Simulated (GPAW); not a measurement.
# ZrBrN (Pmmn) in GPAW: further runs

Aim: see how the results for ZrBrN move with the level of theory and the settings. Levels: PBEsol, LDA. Tasks: equation of state.

Everything below comes from runs of GPAW 26.7.0. Logs are shortened: lines on timing, memory, paths and dates and some standing lists are left out, and cuts for length are marked. The log counts tension as positive stress, the text compression.

## 1. Starting point

Symmetry: Pmmn, No. 59, orthorhombic system. Conventional cell: a = 3.620 Å, b = 4.119 Å, c = 9.022 Å, α = 90.00°, β = 90.00°, γ = 90.00°. Around Zr (site symmetry mm2) lie 4 N at 2.15 Å. Br (site symmetry mm2) is surrounded by 2 Zr at 2.77 Å. N (site symmetry mm2) is surrounded by 4 Zr at 2.15 Å.

The cell is a database's computed one.

## 2. Equation of state, PBEsol

Contents of run.py:

```python
from ase import Atoms
from ase.eos import EquationOfState
from ase.io import Trajectory
from ase.units import GPa
from gpaw import GPAW, PW, setup_paths

setup_paths.insert(0, '.')

atoms = Atoms(['Zr', 'Zr', 'Br', 'Br', 'N', 'N'],
              cell=[[3.61973778, 0.0, 0.0],
                    [0.0, 4.11929166, 0.0],
                    [0.0, 0.0, 9.02238691]],
              scaled_positions=[[0.5, 0.0, 0.9019942],
                                [0.0, 0.5, 0.0980058],
                                [0.5, 0.5, 0.32985968],
                                [0.0, 0.0, 0.67014032],
                                [0.5, 0.5, 0.96948779],
                                [0.0, 0.0, 0.03051221]],
              pbc=True)

traj = Trajectory('eos.traj', 'w')
volumes, energies = [], []
for x in [0.94, 0.96, 0.98, 1.0, 1.02, 1.04, 1.06]:
    a = atoms.copy()
    a.set_cell(atoms.cell * x**(1 / 3), scale_atoms=True)
    calc = GPAW(mode=PW(800),
                xc='PBEsol',
                kpts={'size': (5, 4, 2), 'gamma': True},
                occupations={'name': 'fermi-dirac', 'width': 0.05},
                nbands=43,
                convergence={'density': 1e-05, 'energy': 1e-05},
                maxiter=150,
                txt=f'eos-{x:.2f}.txt')
    a.calc = calc
    energies.append(a.get_potential_energy(force_consistent=True))
    volumes.append(a.get_volume())
    p = -a.get_stress()[:3].mean() / GPa
    calc.write(f'eos-{x:.2f}.gpw')
    traj.write(a)
    print(f'{x:.2f} {volumes[-1]:10.4f} A^3 {energies[-1]:14.6f} eV {p:9.3f} GPa', flush=True)

v0, e0, B = EquationOfState(volumes, energies, eos='birchmurnaghan').fit()
print(f'V0 = {v0:.4f} A^3, E0 = {e0:.6f} eV, B0 = {B / GPa:.2f} GPa')
```

Potentials or basis: PAW data sets generated in the run's folder for this functional, pw.

Started as:

```console
gpaw-setup -f PBEsol Br N Zr
OMP_NUM_THREADS=1 python run.py
```

Log:

```text
__  _  _
 | _ |_)|_||  |
 |__||  | ||/\| - 26.7.0

Input parameters:
  mode=PW(ecut=800.0),
  convergence={'density': 1e-05, 'energy': 1e-05},
  kpts=MonkhorstPack(size=(5, 4, 2), gamma=True),
  maxiter=150,
  nbands=43,
  occupations=Occupations(name='fermi-dirac', width=0.05),
  xc=XC(name='PBEsol')

Diagonalizing LCAO Hamiltonian
Converting LCAO to pw mode
   .--------.
  /|   N    |
 * |        |
 | | Zr     |
 | |        |
 | |        |
 Br|        |
 | |        |
 | |   Br   |
 | |        |
 | |        |
 |Zr--------.
 |/        /
 N--------*

Atoms  # Å, Bohr magnetons
|   | symbol |        x |        y |        z |    initial magnetic moments |
|---|--------|----------|----------|----------|-----------------------------|
| 0 |     Zr | 1.772922 | 0.000000 | 7.972010 | ( 0.0000,  0.0000,  0.0000) |
| 1 |     Zr | 0.000000 | 2.017600 | 0.866195 | ( 0.0000,  0.0000,  0.0000) |
| 2 |     Br | 1.772922 | 2.017600 | 2.915367 | ( 0.0000,  0.0000,  0.0000) |
| 3 |     Br | 0.000000 | 0.000000 | 5.922837 | ( 0.0000,  0.0000,  0.0000) |
| 4 |      N | 1.772922 | 2.017600 | 8.568532 | ( 0.0000,  0.0000,  0.0000) |
| 5 |      N | 0.000000 | 0.000000 | 0.269673 | ( 0.0000,  0.0000,  0.0000) |

Unit cell  # Å
| periodic |        x |        y |        z |  lengths |    angles |
|----------|----------|----------|----------|----------|-----------|
|      yes | 3.545845 | 0.000000 | 0.000000 | 3.545845 | 90.000000 |
|      yes | 0.000000 | 4.035201 | 0.000000 | 4.035201 | 90.000000 |
|      yes | 0.000000 | 0.000000 | 8.838205 | 8.838205 | 90.000000 |

Number of symmetries: 4
Symmetry operations  # r_c * U_cc + t_c -> r_c
|   | kind |            matrix            |
|---|------|------------------------------|
| 0 |  E   |  1, 0, 0,  0, 1, 0,  0, 0, 1 |
| 1 |  σ   |  1, 0, 0,  0,-1, 0,  0, 0, 1 |
| 2 |  σ   | -1, 0, 0,  0, 1, 0,  0, 0, 1 |
| 3 |  C2  | -1, 0, 0,  0,-1, 0,  0, 0, 1 |

BZ-sampling:
  Number of BZ points: 40
  Number of IBZ points: 18

  Monkhorst-Pack size: [5, 4, 2]
  Monkhorst-Pack shift: [0.0, 0.125, 0.25]

K-points  # in reciprocal-cell coordinates
|     |                                coordinates |     weight |
|-----|--------------------------------------------|------------|
|   0 | (  0.00000000,   0.00000000,   0.00000000) | 0.02500000 |
|   1 | (  0.00000000,   0.00000000,   0.50000000) | 0.02500000 |
|   2 | (  0.00000000,   0.25000000,   0.00000000) | 0.05000000 |
|   3 | (  0.00000000,   0.25000000,   0.50000000) | 0.05000000 |
|   4 | (  0.00000000,   0.50000000,   0.00000000) | 0.02500000 |
|   5 | (  0.00000000,   0.50000000,   0.50000000) | 0.02500000 |
|   6 | (  0.20000000,   0.00000000,   0.00000000) | 0.05000000 |
|   7 | (  0.20000000,   0.00000000,   0.50000000) | 0.05000000 |
|   8 | (  0.20000000,   0.25000000,   0.00000000) | 0.10000000 |
|   9 | (  0.20000000,   0.25000000,   0.50000000) | 0.10000000 |
| ... |                                            |            |
|  17 | (  0.40000000,   0.50000000,   0.50000000) | 0.05000000 |

Plane wave coefficients: 6519
Cutoff: 800.0 eV

Spin-components: 1 (collinear spins)
Bands:           43
Projectors:      32
Spin-degeneracy: 2
Datatype:        complex128

Parallelization:
  kpt:    1
  domain: 1
  band:   1

Density:
  Valence electrons: 48.0
  Components: 1
  Grid points: [24 27 60]
  Charge: 0.0  # |e|

Potential:
  Grid points: [24 27 60]

species:
  Zr:
    name:    Zirconium
    Z:       40.0
    valence: 12
    core:    28
    charge:  0.0  # [|e|]
    compensation charges:
      type: gauss
      rc: 0.40  # [Å]
      lmax: 2
    cutoffs:
      filter: 2.39  # [Å]
      core: 1.59  # [Å]
    projectors
    | kind |    occ | energy [eV] | rcut [Å] |
    |------|--------|-------------|----------|
    |   4s |  2.000 |     -54.429 |    1.323 |
    |   5s |  2.000 |      -4.463 |    1.323 |
    |   4p |  6.000 |     -32.434 |    1.334 |
    |   5p |  0.000 |      -1.454 |    1.334 |
    |   4d |  2.000 |      -3.613 |    1.244 |
    |    d |        |      23.598 |    1.244 |

    Using partial waves for Zr as LCAO basis

  Br:
    name:    Bromine
    Z:       35.0
    valence: 7
    core:    28
    charge:  0.0  # [|e|]
    compensation charges:
      type: gauss
      rc: 0.35  # [Å]
      lmax: 2
    cutoffs:
      filter: 1.98  # [Å]
      core: 2.38  # [Å]
    projectors
    | kind |    occ | energy [eV] | rcut [Å] |
    |------|--------|-------------|----------|
    |   4s |  2.000 |     -20.120 |    1.111 |
    |   4p |  5.000 |      -7.856 |    1.111 |
    |    s |        |       7.091 |    1.111 |
    |    p |        |      19.355 |    1.111 |
    |    d |        |       0.000 |    1.111 |

    Using partial waves for Br as LCAO basis

  N:
    name:    Nitrogen
    Z:       7.0
    valence: 5
    core:    2
    charge:  0.0  # [|e|]
    compensation charges:
      type: gauss
      rc: 0.18  # [Å]
      lmax: 2
    cutoffs:
      filter: 1.11  # [Å]
      core: 0.96  # [Å]
    projectors
    | kind |    occ | energy [eV] | rcut [Å] |
    |------|--------|-------------|----------|
    |   2s |  2.000 |     -18.455 |    0.603 |
    |   2p |  3.000 |      -7.035 |    0.529 |
    |    s |        |       8.756 |    0.603 |
    |    p |        |      20.177 |    0.529 |
    |    d |        |       0.000 |    0.577 |

    Using partial waves for N as LCAO basis

Reference energy: -340338.355068  # eV

eigensolver:
  PPCG
  Converge bands: occupied
  niter=2

density mixing:
  MSR1-Mixer
  Pratt-step length: 0.05
  Maximum mixing coefficient: 0.75
  Old densities: 10
  SVD Regularization: 0.005
  Good broyden scale: 1.0
  Trust region scale: 1.0
  Backstep threshold: 4.0
  History deletion threshold: 6.0
  Fourier metric: weight=20.0, sigma=0.015

occupation numbers:
  Fermi-Dirac:
    width: 0.0500  # eV

poisson solver:
  ecut: 6400.0  # eV

xc functional:
  name: PBEsol with 2 nearest neighbor stencil

convergence criteria:
[... 6 lines left out ...]
|iter     | |      energy | eigst |  dens |
|---------|-|-------------|-------|-------|
|iter:   1| |  -54.111719 | +0.38 |       |
|iter:   2| |  -51.947320 | -1.21 | -0.90 |
|iter:   3| |  -47.308243 | -0.52 | -0.95 |
|iter:   4| |  -47.173960 | -1.55 | -1.46 |
|iter:   5| |  -47.158556 | -2.52 | -1.71 |
|iter:   6| |  -47.148577 | -3.11 | -2.00 |
|iter:   7| |  -47.147955 | -4.03 | -2.80 |
|iter:   8| |  -47.147959 | -5.10 | -3.18 |
|iter:   9| |  -47.147960c| -5.96 | -3.88 |
|iter:  10| |  -47.147958c| -6.69 | -4.09 |
|iter:  11| |  -47.147958c| -7.46c| -4.60 |
|iter:  12| |  -47.147958c| -7.95c| -5.32c|

Converged in 12 steps
Energy contributions relative to reference atoms: (reference = -340338.355068)

Energy contributions:
  Kinetic:          51.621343
  Coulomb:         -55.399260
  Zero:              0.690295
  External:          0.000000
  Xc:              -44.060336
  Entropy:          -0.000000
  Spinorbit:         0.000000
  ----------------------------
  Free energy:     -47.147958
  Extrapolated:    -47.147958

dipole moment: (-35.853877, -40.802014, 0.000006)  # |e|*Ang

Fermi level: 5.002
Eigenvalues  # (at kpt = [0.000, 0.000, 0.000])
| band index |      eig [eV] | occ [0-2] |
|------------|---------------|-----------|
|          0 |       -43.916 |     2.000 |
|        ... |               |           |
|         16 |         1.786 |     2.000 |
|         17 |         1.793 |     2.000 |
|         18 |         2.550 |     2.000 |
|         19 |         2.592 |     2.000 |
|         20 |         2.618 |     2.000 |
|         21 |         3.005 |     2.000 |
[... 8 lines left out ...]
|         30 |         9.708 |     0.000 |
|         31 |        10.216 |     0.000 |
|        ... |               |           |
|         42 |        16.218 |     0.000 |

Gap: 1.751 eV
Transition (v -> c):
  (s=0, k=0, n=23, [0.00, 0.00, 0.00]) -> (s=0, k=0, n=24, [0.00, 0.00, 0.00])
No difference between direct/indirect transitions

Stress tensor  # eV/Ang^3
|         x |         y |         z |
|-----------|-----------|-----------|
| -0.026664 |  0.000000 |  0.000000 |
|  0.000000 | -0.026020 |  0.000000 |
|  0.000000 |  0.000000 | -0.021105 |

# Writing to eos-0.94.gpw (mode='')
```

It took 11 min on 1 thread of Arm Neoverse V2, shared host; peak memory 0.61 GiB.

Results:

- Equilibrium volume: 21.86 Å³/atom
- Bulk modulus at fixed shape and positions: 106 GPa
- Pressure derivative of the bulk modulus: 4.1

Energy against volume, from the lowest point:
| volume (Å³/atom) | energy (meV/atom) |
| --- | --- |
| 21.076 | 9.63 |
| 21.525 | 1.52 |
| 21.973 | 0.00 |
| 22.422 | 4.40 |
| 22.870 | 14.17 |
| 23.319 | 28.75 |
| 23.767 | 47.65 |

Caveat: the k mesh is coarse (spacing up to 0.38 Å⁻¹), so the values aren't converged; the cell was scaled at fixed shape and fractional positions, which overstates the stiffness of a crystal with free parameters, most of all of layers and chains; this functional lacks dispersion, which binds the layers, so the pressure and a relaxed spacing across them are unreliable.

## 3. Equation of state, LDA

run.py, as its differences from that of step 2:

```diff
@@ -4,5 +4,3 @@
 from ase.units import GPa
-from gpaw import GPAW, PW, setup_paths
-
-setup_paths.insert(0, '.')
+from gpaw import GPAW, PW
 
@@ -26,3 +24,3 @@
     calc = GPAW(mode=PW(800),
-                xc='PBEsol',
+                xc='LDA',
                 kpts={'size': (5, 4, 2), 'gamma': True},
```

Potentials or basis: the program's PAW data sets (release 1.2.1) made for this functional, pw.

Started as:

```console
OMP_NUM_THREADS=1 python run.py
```

It took 11 min on 1 thread of Arm Neoverse V2, shared host; peak memory 0.6 GiB.

The run converged. Its results:

```
Equilibrium volume                        : 21.29 Å³/atom
Bulk modulus at fixed shape and positions : 113 GPa
Pressure derivative of the bulk modulus   : 4.2
```

Energy against volume, from the lowest point:
```tsv
volume (Å³/atom)	energy (meV/atom)
21.076	0.00
21.525	0.09
21.973	6.46
22.422	18.46
22.870	35.55
23.319	57.18
23.767	82.87
```

Caveat: the k mesh is coarse (spacing up to 0.38 Å⁻¹), so the values aren't converged; the cell was scaled at fixed shape and fractional positions, which overstates the stiffness of a crystal with free parameters, most of all of layers and chains.

## 4. The reference run

An earlier run on the cell as given: functional PBE; potentials or basis GPAW PAW data sets (gpaw-data 1.2.1); cutoff 800 eV; basis pw; k mesh 7 × 7 × 3; occupations fermi-dirac, width 0.05 eV; no spin polarisation.

* Pressure: 0.2 GPa
* Largest force: 0.137 eV/Å
* Band gap on the k mesh: 1.82 eV, direct

## 5. The runs side by side

| task | level | potentials or basis | k mesh | mesh quality | V0 of scaled cells (Å³/atom) | B0 (GPa) |
| --- | --- | --- | --- | --- | --- | --- |
| equation of state | PBEsol | PAW data sets generated in the run's folder for this functional, pw | 5 × 4 × 2 | coarse | 21.86 | 106 |
| equation of state | LDA | the program's PAW data sets (release 1.2.1) made for this functional, pw | 5 × 4 × 2 | coarse | 21.29 | 113 |
| single point | PBE | GPAW PAW data sets (gpaw-data 1.2.1), pw | 7 × 7 × 3 | not flagged | - | - |

Alike in all rows: no spin polarisation; cell as given; cutoff (eV) 800; smearing fermi-dirac 0.05 eV.

Caveats: some runs use coarse meshes; the cell was scaled at fixed shape and fractional positions, which overstates the stiffness of a crystal with free parameters, most of all of layers and chains (some runs); this functional lacks dispersion, which binds the layers, so the pressure and a relaxed spacing across them are unreliable (some runs); an odd mesh through Γ misses points on the zone boundary, where band edges often lie (some runs).

Total energies depend on the potentials used, so only differences within one code and one set of settings carry meaning.
